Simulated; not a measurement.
MnPSe3: equation of state with PBEsol

The system is MnPSe3.

```
Se Mn P
1.0
     3.19978    1.84739    6.90550
    -3.19978    1.84739    6.90550
     0.00000   -3.69479    6.90550
Se Mn P
6 2 2
Cartesian
  -2.1134 -0.0149 12.0605
  1.0438 1.8377 12.0605
  1.0696 -1.8228 12.0605
  2.1134 0.0149 8.6560
  -1.0438 -1.8377 8.6560
  -1.0696 1.8228 8.6560
  0.0000 0.0000 3.4724
  0.0000 0.0000 17.2441
  0.0000 0.0000 9.2483
  0.0000 0.0000 11.4682
```

The cell is a database's computed one.

| Quantity | Value |
| --- | --- |
| Program | unnamed code |
| Task | equation of state |
| Functional | PBEsol |
| Potentials or basis | built-in PAW |
| Cutoff | 420 eV |
| Density cutoff | 1680 eV |
| k mesh | 5 × 5 × 5 |
| Occupations | fermi-dirac, width 0.05 eV |
| Spin | collinear spin, ferromagnetic start |
| Starting moments | [0.0, 0.0, 0.0, 0.0, 0.0, 0.0, 4.0, 4.0, 0.0, 0.0] μB |

```json
{
  "Equilibrium volume": "23.87 Å³/atom",
  "Bulk modulus at fixed shape and positions": "60 GPa",
  "Pressure derivative of the bulk modulus": "3.4"
}
```

Energy against volume, from the lowest point:
```csv
volume (Å³/atom),energy (meV/atom)
23.023,5.79
23.512,0.86
24.002,0.00
24.492,2.79
24.982,8.94
25.472,18.19
25.962,30.25
```

All runs of the series together: 2.9 min on 4 threads of Arm Neoverse V2 (shared host).

Caveat: the cell was scaled at fixed shape and fractional positions, which overstates the stiffness of a crystal with free parameters, most of all of layers and chains.
